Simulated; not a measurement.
A calculation with the program of AgI (native input, structure typed inline):

The input input.yaml:

```yaml
crystal:
  lattice:
    - [0.0, 3.0845, 3.0845]
    - [3.0845, 0.0, 3.0845]
    - [3.0845, 3.0845, 0.0]
  atoms:
    - { symbol: I, position: [0.5, 0.5, 0.5] }
    - { symbol: Ag, position: [0.0, 0.0, 0.0] }
hamiltonian:
  xc: pbe
  pseudopotentials: { kind: paw_fr }
  dispersion: d4
  hubbard: { sites: [{ species: Ag, l: d, u_eff: 6.2 }], double_counting: fll }
magnetization:
  noncollinear: true
  spin_orbit: true
kpoints:
  mp_grid: { grid: [8, 8, 8] }
scf:
  occupations: { method: methfessel_paxton, width: 0.05 }
output:
  forces: true
  stress: true
  eigenvalues: true
  xc_energy_on_converged_density: [lda, pbesol, rpbe, revpbe, blyp]
```

Potentials or basis: built-in PAW.

Launch:

```console
$ dft run input.yaml --threads 2 --pin off --max-ram 5120MiB --backend cpu --events-out ev --progress --plain --runs-dir out
```

Measurements of this composition are mostly on another form, of space group No. 229.

Q: Write the same calculation in another form: ASE script, Cartesian positions.

A: As run:

File run.py:

```python
import json

import ase.io
import numpy as np

import dft as az

atoms = ase.io.read("AgI.xyz")

calculation = (
    az.Crystal.from_ase(atoms)
    .calculation()
    .kpoints(8, 8, 8)
    .functional("pbe", dispersion="d4")
    .pseudopotentials(kind="paw_fr")
    .hubbard(double_counting="fll")
    .hubbard("Ag", "d", u_eff=6.2)
    .spin("noncollinear", soc=True)
    .occupations(method="methfessel_paxton", width=0.05)
    .xc_energy_on_converged_density(("lda", "pbesol", "rpbe", "revpbe", "blyp"))
    .forces()
    .stress()
    .band_table(publish=True)
)
outcome = calculation.run(threads=2, events_out="events.jsonl")

report = outcome.report
for line in open("events.jsonl"):
    event = json.loads(line)
    if event["event"] == "scf_iter":
        d = event["data"]
        print(f"SCF {d['iter']:3d}  HF = {d['harris_foulkes_ev']:.6f} eV  dr2 = {d['dr2_ev']:.2e} eV")
    elif event["event"] in ("relax_step", "md_step"):
        d = event["data"]
        print(f"{event['event']} {d['step']:3d}  E = {d['lagrangian_ev']:.6f} eV")
np.set_printoptions(precision=5, suppress=True, linewidth=110)
print("converged:", report["converged"], "after", report["n_iterations"], "iterations")
print(f"free energy {report['free_energy_ev']:.6f} eV, Fermi level {report['fermi_energy_ev']:.4f} eV")
for key in ("band_edges_ev", "magnetization_mub", "site_moments_mub", "site_moments_nc_mub", "forces_ev_ang",
                "stress_gpa"):
    if report.get(key) is not None:
        print(key, np.array(report[key]), sep="\n")
```

File AgI.xyz:

```xyz
2
Lattice="0.0000000000 3.0845000000 3.0845000000 3.0845000000 0.0000000000 3.0845000000 3.0845000000 3.0845000000 0.0000000000" Properties=species:S:1:pos:R:3 pbc="T T T"
I      3.0845000000      3.0845000000      3.0845000000
Ag     0.0000000000      0.0000000000      0.0000000000
```

Potentials or basis: built-in PAW.

Command:

```console
$ python run.py
```

Both were run:

|  | native input, structure typed inline | ASE script, Cartesian positions |
| --- | --- | --- |
| Pressure | -1.6 GPa | -1.6 GPa |
| Band gap on the k mesh | 0.98 eV, indirect (least direct gap 1.94 eV) | 0.98 eV, indirect (least direct gap 1.94 eV) |

Keys that steer only the numerical path or the files written may differ.

Of two timed runs behind this (inputs of 2 atoms), the shorter took 9.1 s of wall time and the longer 9.8 s, on 2 threads of Arm Neoverse V2. The hosts were shared, so the times are rough. The program was a development build.
